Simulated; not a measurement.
**Lattice vibrations of Sr3SnO at Γ**

Theory: DFT PBE, scalar-relativistic, plane waves, PAW. Cutoff 420 eV, 8×8×8 k-points (Γ-centred), Fermi-Dirac smearing of 0.15 eV. No spin polarisation. Phonons by linear response, acoustic sum rule imposed.

Relaxed structure:
```yaml
crystal:
  lattice:
    - [5.17370, 0.00000, 0.00000]
    - [0.00000, 5.17370, 0.00000]
    - [0.00000, 0.00000, 5.17370]
  atoms:
    - { symbol: Sr, position: [0.00000, 0.50000, 0.50000] }
    - { symbol: Sr, position: [0.50000, 0.00000, 0.50000] }
    - { symbol: Sr, position: [0.50000, 0.50000, 0.00000] }
    - { symbol: Sn, position: [0.00000, 0.00000, 0.00000] }
    - { symbol: O, position: [0.50000, 0.50000, 0.50000] }
```

It was relaxed at this level from a cell as deposited in COD. In a metal, frequencies depend on the k mesh and the smearing, soft modes most. Spin–orbit coupling is left out, which matters for heavy elements. A semilocal functional can close a gap that the real compound has.

Task: Is this structure stable against zone-centre distortions?

Result: Yes, at Γ: no optical mode is imaginary. Strains and other wave vectors aren't tested by this run.

Task: List the optical modes at Γ (i marks imaginary ones).

Result:
```
frequency (meV)  degeneracy
           10.4           3
           10.5           3
           19.0           3
           28.7           3
```

Timing: the PBE phonon run behind this took 2.3 min (wall time) on one thread of Intel Xeon 6975P-C (Granite Rapids), with a peak memory of 1.7 GiB. Command: `dft run input.yaml --threads 1 --pin off --max-ram 2560MiB --backend cpu --events-out ev --progress --plain --runs-dir out`. The host was shared, and the program was a development build.
